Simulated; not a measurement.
## How much do the gradients of KMg3AlGe3O10F2 depend on the method?

Cell: a computed structure from the Materials Project (it need not be an observed phase).

```xyz
20
Lattice="5.4657 0.0000 0.0000 2.7320 4.7352 0.0000 0.8792 1.5739 10.5214" Properties=species:S:1:pos:R:3 pbc="T T T"
K     2.2471    3.9423   10.2757
Mg    5.8765    3.9556    5.3575
Mg    3.1639    2.3311    5.3550
Mg    0.4737    0.8147    5.3546
Al    4.9852    5.5172    8.1215
Ge    4.9821    2.3629    8.1701
Ge    4.0971    0.7874    2.4310
Ge    4.0920    3.9387    2.4291
O     3.3701    1.9957    8.7552
O     5.4730    3.9419    8.7556
O     5.6719    4.3661    1.7255
O     3.6689    2.3622    1.7151
O     4.9961    5.5139    6.3437
O     4.9795    2.3651    6.3617
O     4.1001    0.7968    4.1755
O     4.0850    3.9296    4.1739
O     3.3741    5.8832    8.7473
O     0.2088    0.3638    1.7193
F     2.2683    3.9574    6.2001
F     6.7969    2.3847    4.3067
```

Atoms are numbered from 1 in the order listed; like atoms form one site, named after its first atom.

First run. Level of theory: DFT, PBE, plane waves and PAW, scalar-relativistic, 420 eV cutoff, Γ-centred 5×5×2 k-points, Fermi–Dirac smearing 0.02 eV.

```tsv
site	atom	V_zz (10²¹ V/m²)	η
Mg2	2	1.10	0.68
Mg3	3	1.12	0.57
Mg4	4	1.19	0.51
Ge6	6	4.23	0.02
Ge7	7	-4.00	0.03
Ge8	8	-3.96	0.04
O9	9	9.46	0.33
O10	10	9.46	0.33
O13	13	1.78	0.04
O14	14	7.99	0.01
O17	17	9.48	0.33
O18	18	11.45	0.73
F19	19	-3.37	0.02
F20	20	-2.30	0.19
```

Second run. The same atoms and settings, except that the functional is r2SCAN and the cutoff is 500 eV.

Problem. What does the second run give?

Solution. 

| site | atom | V_zz | η | change of V_zz |
| --- | --- | --- | --- | --- |
| Mg2 | 2 | 1.07 | 0.70 | -0.03 |
| Mg3 | 3 | 1.09 | 0.64 | -0.03 |
| Mg4 | 4 | 1.18 | 0.57 | -0.01 |
| Ge6 | 6 | 4.42 | 0.02 | +0.19 |
| Ge7 | 7 | -4.15 | 0.03 | -0.15 |
| Ge8 | 8 | -4.11 | 0.04 | -0.15 |
| O9 | 9 | 9.37 | 0.31 | -0.09 |
| O10 | 10 | 9.38 | 0.31 | -0.08 |
| O13 | 13 | 1.61 | 0.03 | -0.17 |
| O14 | 14 | 7.98 | 0.01 | -0.01 |
| O17 | 17 | 9.39 | 0.31 | -0.09 |
| O18 | 18 | 11.35 | 0.74 | -0.10 |
| F19 | 19 | -3.37 | 0.02 | 0.00 |
| F20 | 20 | -2.32 | 0.19 | -0.02 |

The largest change of V_zz is on Ge6, from 4.23 to 4.42. In per cent, |V_zz| changes by -2 to -1 on Mg, +4 on Ge, -10 to 0 on O, 0 to +1 on F (all sites that start above 0.5). The table leaves out 6 of the 20 sites, with |V_zz| up to 11.54; their tensors move by 0.11 at most along any direction. The statements above cover all sites.

For the second run: At this cell the principal stresses reach 5 GPa in size with r2SCAN, which can matter for small gradients. The largest force is 0.5 eV/Å, so the atoms aren't at the calculated equilibrium and relaxing them would move these values. With these PAW files V_zz is typically within 2 to 3 % of all-electron values, but misses above 10 % occur on Al.

Run times: of two timed runs behind this (inputs of 20 atoms), the shorter took 2 min of wall time and the longer 3.7 min, on one thread of Arm Neoverse V1. Launch command: `dft run input.yaml --threads 1 --pin off --max-ram 2560MiB --backend cpu --events-out ev --progress --plain --runs-dir out`. The hosts were shared, so the times are rough. The program was a development build.
